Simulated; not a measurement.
Space group P6/mmm (No. 191). a = 5.052 Å, b = 5.052 Å, c = 3.157 Å, α = 90.00°, β = 90.00°, γ = 120.00°
| atom | site | symmetry | x | y | z |
| --- | --- | --- | --- | --- | --- |
| Na | 1a | 6/mmm | 0.0000 | 0.0000 | 0.0000 |
| Hg | 2d | -6m2 | 0.3333 | 0.6667 | 0.5000 |

Equation of state of this NaHg₂ structure (not necessarily the ground state), with shape and atoms relaxed at each volume where symmetry leaves them free. It has no gap at any of these volumes. Level of theory: DFT PBEsol, scalar-relativistic, plane waves, PAW.

Cutoff 420 eV; k points 12×12×14 on the computed 3-atom cell (Γ-centred); Gaussian smearing, width 0.10 eV; no spin polarisation.

```
V (Å³/atom) E − E(largest V) (meV/atom) P (GPa)
     20.469                        28.63     6.33
     21.167                         5.94     4.21
     21.865                        -8.50     2.52
     22.562                       -16.24     1.14
     23.260                       -18.60     0.00
     23.958                       -16.48    -0.92
     24.656                       -11.00    -1.55
     25.586                         0.00    -2.23
```

Fit a third-order Birch–Murnaghan equation to E(V).

V0 = 23.26 Å³/atom, B0 = 33 GPa, B0' = 6.7.

Spin-orbit coupling is left out, which matters for the bands of heavy elements.

Wall-clock times with 3 atoms in the input, where recorded: PBEsol fixed-volume relaxation (7 runs), 75 s to 1.9 min each on one thread of Arm Neoverse N1; PBEsol cell relaxation, 84 s on one thread of Arm Neoverse V1. The times give a sense of scale, and aren't a controlled comparison. The hosts were shared, and the program was a development build.
